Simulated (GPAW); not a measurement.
DyAs, 2 atoms in the cell. The typed cell holds 2 atoms: a = 4.087 Å, b = 4.087 Å, c = 4.087 Å, α = 60.00°, β = 60.00°, γ = 60.00°.  The cell isn't the ideal one: atoms moved at random, drawn with an rms of 0.05 Å.

* Program: GPAW 26.7.0
* Task: single point
* Functional: PBE
* Potentials or basis: GPAW PAW data sets (gpaw-data 1.2.1)
* Cutoff: 800 eV
* Basis: pw
* k mesh: 8 × 8 × 8
* Occupations: fermi-dirac, width 0.05 eV
* Spin: collinear spin, ferromagnetic start
* Starting moments: [5.0, 0.0] μB
* Maxiter: 150

Potentials or basis: GPAW PAW data sets (gpaw-data 1.2.1), pw.

Launch:

```console
$ OMP_NUM_THREADS=1 python run.py
```

Hardware: 1 thread of Arm Neoverse V2 (shared host).

Problem. How long does it take, and how much memory?

Solution. Wall time 24 min on 1 thread of Arm Neoverse V2 (shared host), peak memory 0.93 GiB. Counts: scf iterations 26, plane waves 2509, bands 26, k points 260.
